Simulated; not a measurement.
Relaxed bulk GeAs:

```
CELL_PARAMETERS angstrom
-1.86636 1.86636 3.01974
1.86636 -1.86636 3.01974
1.86636 1.86636 -3.01974
ATOMIC_POSITIONS crystal
Ge 0.99771 0.99771 0.00000
As 0.41629 0.41629 0.00000
```

Miller indices refer to the conventional cell of I4mm (No. 107), a = 3.733 Å, b = 3.733 Å, c = 6.039 Å, α = 90.00°, β = 90.00°, γ = 90.00°.

The (110) slab of 5 planes, 10.6 Å thick with 15 Å of vacuum as cut; outer planes GeAs (top) and GeAs (bottom).

All numbers below come from DFT PBE, scalar-relativistic, plane waves, PAW. Settings: cutoff 420 eV, Γ-centred mesh 9×9×1 on the computed 10-atom cell, Gaussian smearing of 0.10 eV; no spin polarisation. A dipole correction removes the field between periodic images along c.

Results for the relaxed slab:

```json
{"Surface energy (mean of both faces)": "0.41 J/m²", "Work function": "4.50 eV"}
```

Relaxation lowers the energy by 0.045 J/m² a face; the largest move is 0.153 Å.

| plane (bottom to top) | atoms | spacing to next, bulk (Å) | relaxed (Å) | change (%) | rumpling (Å) |
| --- | --- | --- | --- | --- | --- |
| 1 | GeAs | 2.639 | 2.550 | -3.4 | 0.175 |
| 2 | GeAs | 2.639 | 2.665 | +1.0 | 0.100 |
| 3 | GeAs | 2.639 | 2.665 | +1.0 | 0.000 |
| 4 | GeAs | 2.639 | 2.550 | -3.4 | 0.100 |
| 5 | GeAs |  |  |  | 0.175 |

Wall-clock times, where recorded: PBE cell relaxation (2 atoms), 28 s on 4 threads of Arm Neoverse V1; PBE single point (2 runs, 2 to 10 atoms), 15 to 71 s each on one thread (processor not recorded); PBE relaxation (10 atoms), 6.1 min on one thread (processor not recorded). The times give a sense of scale, and aren't a controlled comparison. Some hosts were shared, and the program was a development build.
